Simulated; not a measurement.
Runs of the program on ZnS. It takes space group F-43m (No. 216, cubic). Conventional cell: a = 5.404 Å, b = 5.404 Å, c = 5.404 Å, α = 90.00°, β = 90.00°, γ = 90.00°. Around Zn (site symmetry -43m) lie 4 S at 2.34 Å. S (site symmetry -43m) has 4 Zn at 2.34 Å as nearest neighbours.

```csv
task,level,potentials or basis,cell,k mesh,cutoff (eV),smearing,basis error allowed,gap on the mesh (eV),pressure (GPa),relaxed volume (Å³/atom)
relaxation of cell and atoms,PBE,"all-electron LAPW, scalar-relativistic",relaxed,9 × 9 × 9,-,fermi-dirac 0.05 eV,0.001 eV/atom,(a),0.0,20.16
single point,PBE,"all-electron LAPW, scalar-relativistic",as given,9 × 9 × 9,280,gaussian 0.014 eV,0.001 eV/atom,2.11,1.6,-
relaxation of cell and atoms,BLYP+D4,"all-electron LAPW, scalar-relativistic",relaxed,9 × 9 × 9,-,fermi-dirac 0.05 eV,0.001 eV/atom,(c),0.0,19.73
band structure,revPBE,"all-electron LAPW, scalar-relativistic",as given,9 × 9 × 9,280,fermi-dirac 0.05 eV,0.001 eV/atom,2.24,(b),-
band structure,PBEsol,"all-electron LAPW, scalar-relativistic",as given,9 × 9 × 9,281,fermi-dirac 0.05 eV,0.001 eV/atom,1.98,-2.0,-
single point,PBE,"all-electron LAPW, scalar-relativistic",as given,9 × 9 × 9,280,gaussian 0.013 eV,0.001 eV/atom,2.11,1.6,-
band structure,r2SCAN,"all-electron LAPW, scalar-relativistic",as given,9 × 9 × 9,280,fermi-dirac 0.05 eV,0.001 eV/atom,2.67,-0.6,-
single point,PBEsol,"all-electron LAPW, scalar-relativistic",as given,9 × 9 × 9,281,gaussian 0.1 eV,0.001 eV/atom,1.98,-2.0,-
phonons,LDA,"all-electron LAPW, scalar-relativistic",as given,7 × 7 × 7,304,fermi-dirac 0.05 eV,0.001 eV/atom,1.86,-,-
Born charges and dielectric tensor,LDA,all-electron PAW datasets made for the crystal,as given,9 × 9 × 9,310,fixed,-,1.86,-,-
elastic constants,PBEsol,"all-electron LAPW, scalar-relativistic",as given,7 × 7 × 7,303,fermi-dirac 0.05 eV,0.001 eV/atom,1.98,-2.0,-
relaxation of cell and atoms,LDA,"all-electron LAPW, scalar-relativistic",relaxed,9 × 9 × 9,-,fermi-dirac 0.05 eV,0.001 eV/atom,2.13,0.0,18.58
```

Alike in all rows: no spin polarisation.

Question: Fill in the values left out.

Answer: (a) 2.02; (b) 3.5; (c) 2.09.

Caveats: an odd mesh through Γ misses points on the zone boundary, where band edges often lie (some runs); the program warned that the printed levels may be off, so bands, gaps and densities of states are rough (some runs).

The runs don't all hold the same shells in valence.

Run times: 12 timed runs behind this took 5.6 to 68 s of wall time each (median 14 s), on one thread of Arm Neoverse V2 or Intel Xeon 6975P-C (Granite Rapids). Of these: PBEsol band structure, 7.3 s; PBE single point (2 runs), 5.6 to 10 s each; revPBE band structure, 13 s; r2SCAN band structure, 14 s; PBE cell relaxation, 24 s; PBEsol elastic-constant run, 68 s. Launch command: `dft run input.yaml --threads 1 --pin off --max-ram 3072MiB --backend cpu --events-out ev --progress --plain --runs-dir out`. Each time covers all that its run computed. The hosts were shared, so the times are rough. The program was a development build.
